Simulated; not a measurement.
YSb:

```
CELL_PARAMETERS angstrom
0.00000 3.09500 3.09500
3.09500 0.00000 3.09500
3.09500 3.09500 0.00000
ATOMIC_POSITIONS crystal
Sb 0.00000 0.00000 0.00000
Y 0.50000 0.50000 0.50000
```

| Item | Value |
| --- | --- |
| Program | unnamed code |
| Task | relaxation of cell and atoms |
| Functional | PBEsol |
| Potentials or basis | built-in PAW |
| Cutoff | 420 eV (not typed: the program's choice for these potentials) |
| k mesh | 8 × 8 × 8 |
| Occupations | fermi-dirac, width 0.05 eV |
| Spin | no spin polarisation |

At the start: volume 29.65 Å³/atom.

Question: How do energy, volume and symmetry change on relaxing?

Answer: It ends after 5 steps and the volume is 28.63 Å³/atom (-3.4 %); space group Fm-3m (No. 225, to 0.05 Å).

The path:
| step | energy change (eV) | largest force (eV/Å) | volume (Å³) |
| --- | --- | --- | --- |
| 1 | 0.0000 | 0.0000 | 59.29 |
| 2 | -0.0058 | 0.0000 | 55.73 |
| 3 | -0.0143 | 0.0000 | 57.33 |
| 4 | -0.0143 | 0.0000 | 57.25 |
| 5 | -0.0141 | 0.0000 | 57.25 |

Final structure:
```
CELL_PARAMETERS angstrom
0.00000 3.05910 3.05910
3.05910 0.00000 3.05910
3.05910 3.05910 0.00000
ATOMIC_POSITIONS crystal
Sb 0.00000 0.00000 0.00000
Y 0.50000 0.50000 0.50000
```

Caveat: the plane-wave basis is chosen anew once the cell has moved, so the energies of steps on either side of that aren't comparable; the PAW data sets come from PBE, with cores solved anew for the run's functional, which leaves a small shift of forces and pressure.

The PBEsol cell relaxation behind this (2 atoms in its input) took 3.9 s of wall time on 2 threads of Arm Neoverse V2, with a peak memory of 0.34 GiB. Command: `dft run input.yaml --threads 2 --pin off --max-ram 5632MiB --backend cpu --events-out ev --progress --plain --runs-dir out`. The host was shared, so the time is rough. The program was a development build.
